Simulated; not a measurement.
Here is a calculation.

The input input.yaml:

```yaml
crystal:
  lattice:
    - [5.5377774675, 0.0, 0.0]
    - [-2.7688887338, 4.7958559674, 0.0]
    - [0.0, 0.0, 25.3704763682]
  atoms:
    - { symbol: Pt, position: [0.3333333333, 0.1666666667, 0.3153271497] }
    - { symbol: Pt, position: [0.3333333333, 0.6666666667, 0.3153271497] }
    - { symbol: Pt, position: [0.8333333333, 0.1666666667, 0.3153271497] }
    - { symbol: Pt, position: [0.8333333333, 0.6666666667, 0.3153271497] }
    - { symbol: Pt, position: [0.6666666667, 0.3333333333, 0.4044381365] }
    - { symbol: Pt, position: [0.6666666667, 0.8333333333, 0.4044381365] }
    - { symbol: Pt, position: [0.1666666667, 0.3333333333, 0.4044381365] }
    - { symbol: Pt, position: [0.1666666667, 0.8333333333, 0.4044381365] }
    - { symbol: Pt, position: [0.0, 0.5, 0.4935491233] }
    - { symbol: Pt, position: [0.0, 0.0, 0.4935491233] }
    - { symbol: Pt, position: [0.5, 0.5, 0.4935491233] }
    - { symbol: Pt, position: [0.5, 0.0, 0.4935491233] }
    - { symbol: O, position: [0.25, 0.5, 0.5818407252] }
    - { symbol: C, position: [0.25, 0.5, 0.6306178936] }
    - { symbol: S, position: [0.25, 0.5, 0.6941326648] }
hamiltonian:
  xc: pbe
  pseudopotentials: { kind: paw }
kpoints:
  mp_grid: { grid: [6, 6, 1] }
scf:
  occupations: { method: fermi_dirac, width: 0.05 }
output:
  forces: true
  eigenvalues: true
  write_density: true
  write_potential: true
  elf: true
  volumetric_format: npy
efield:
  axis: 3
  dipole_correction: true
  ramp_width: 0.04
```

Potentials or basis: built-in PAW.

The run is started by

```sh
$ dft run input.yaml --threads 4 --pin off --max-ram 11264MiB --backend cpu --events-out ev --progress --plain --runs-dir out
```

Problem. What does it give for the dipole across the slab?

Solution. 0.236 e·Å.

Problem. Predict the largest force.

Solution. 5.819 eV/Å.

Problem. What does it give for the work function of the upper face?

Solution. 4.17 eV.

Forces on the atoms (eV/Å):
```
Pt  -0.003  0.000 -0.543
Pt   0.000 -0.010 -0.548
Pt   0.003  0.000 -0.543
Pt   0.000  0.019 -0.559
Pt   0.000  0.040 -0.045
Pt  -0.012 -0.001 -0.016
Pt   0.000 -0.018 -0.092
Pt   0.012 -0.001 -0.016
Pt  -0.344  0.010  0.175
Pt   0.000 -0.119  0.417
Pt   0.344  0.010  0.175
Pt   0.000  0.080  0.448
O    0.000 -0.007  5.819
C    0.000 -0.005 -2.580
S    0.000  0.002 -2.092
```

Spin-orbit coupling is left out, which matters for the levels of Pt.

Run time: the PBE single point behind this (15 atoms in its input) needed 44 s of wall time on 4 threads of Arm Neoverse V2, with a peak memory of 2.4 GiB. The host was shared with other jobs. The program was a development build.
